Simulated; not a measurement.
## MoPt: the effect of functional

Crystal: MoPt.

```
Pt Mo
1.0
     2.82147    0.00000    0.00000
    -1.41074    2.44347    0.00000
     0.00000    0.00000    4.52709
Pt Mo
1 1
Direct
  0.33333 0.66667 0.50000
  0.66667 0.33333 0.00000
```

The cell comes from a database or a generator and needn't be the stable form of this composition.

Alike in all runs:

* Program: an electronic-structure code
* Task: projected density of states
* Potentials or basis: built-in PAW
* k mesh: 6 × 6 × 4
* Occupations: fermi-dirac, width 0.05 eV
* Spin: no spin polarisation

```tsv
functional	cutoff	pressure (GPa)
LDA	420 eV (not typed: the program's choice for these potentials)	-15.3
PBEsol	420 eV (not typed: the program's choice for these potentials)	-10.4
r2SCAN	500 eV (not typed: the program's choice for these potentials)	-6.0
HSE06	420 eV (not typed: the program's choice for these potentials)	-10.0
PBE0	420 eV (not typed: the program's choice for these potentials)	-10.0
r2SCAN0	500 eV (not typed: the program's choice for these potentials)	?
```

Problem. What does the run with functional r2SCAN0 give?

Solution. Pressure -12.7 GPa.

Caveats: all runs use coarse meshes; the PAW data sets come from PBE, with cores solved anew for the run's functional, which leaves a small shift of forces and pressure; the thresholds are loose for stress (some runs).

Run times: 6 timed runs behind this (inputs of 2 atoms) needed 2.2 to 27 s of wall time each (median 11 s), on 2 threads of Arm Neoverse V2. Launch command: `dft run input.yaml --threads 2 --pin off --max-ram 5632MiB --backend cpu --events-out ev --progress --plain --runs-dir out`. The hosts were shared, so the times are rough. The program was a development build.
